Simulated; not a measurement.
## TiAu under changes of volume

One of the cells (17.228 Å³/atom); the others are scaled copies at fixed shape and fractional positions:

```xyz
2
Lattice="3.2540 0.0000 0.0000 0.0000 3.2540 0.0000 0.0000 0.0000 3.2540" Properties=species:S:1:pos:R:3 pbc="T T T"
Au    0.0000    0.0000    0.0000
Ti    1.6270    1.6270    1.6270
```

Measurements of this composition are mostly on another form, of space group No. 51.

| Property | Result |
| --- | --- |
| Program | unnamed code |
| Functional | PBEsol |
| Potentials or basis | all-electron LAPW, scalar-relativistic |
| Cutoff | 263 eV (chosen from the basis error) |
| Basis error allowed | 0.0005 eV/atom |
| k mesh | 8 × 8 × 8 |
| Occupations | fermi-dirac, width 0.05 eV |
| Spin | no spin polarisation |

```tsv
volume (Å³/atom)	energy over the lowest point (meV/atom)	pressure (GPa)
16.194	5.99	4.8
16.538	0.00	1.1
16.883	1.37	-2.1
17.228	9.28	-5.0
17.572	23.00	-7.5
17.917	41.86	-9.8
18.261	?	?
```

Question: What does the run at 18.261 Å³/atom give?

Answer: Energy over the lowest point 65.30 meV/atom; pressure -11.8 GPa.

Worked out: A Birch-Murnaghan fit of order 3 (a polynomial in V^(-2/3)) to the other rows has its minimum at 16.64 Å³/atom with B0 = V·E''(V) = 160 GPa and B' = 4.8. It gives 65.23 meV/atom at 18.261 Å³/atom, against the run's 65.30, and -dE/dV = -11.9 GPa, against -11.8.

Energies are extrapolated to zero smearing.

Timing: 7 timed runs behind this (PBEsol single point; inputs of 2 atoms) took 13 to 14 s of wall time each (median 14 s), on one thread of Arm Neoverse V2. Launch command: `dft run input.yaml --threads 1 --pin off --max-ram 3072MiB --backend cpu --events-out ev --progress --plain --runs-dir out`. The hosts were shared, and the program was a development build.
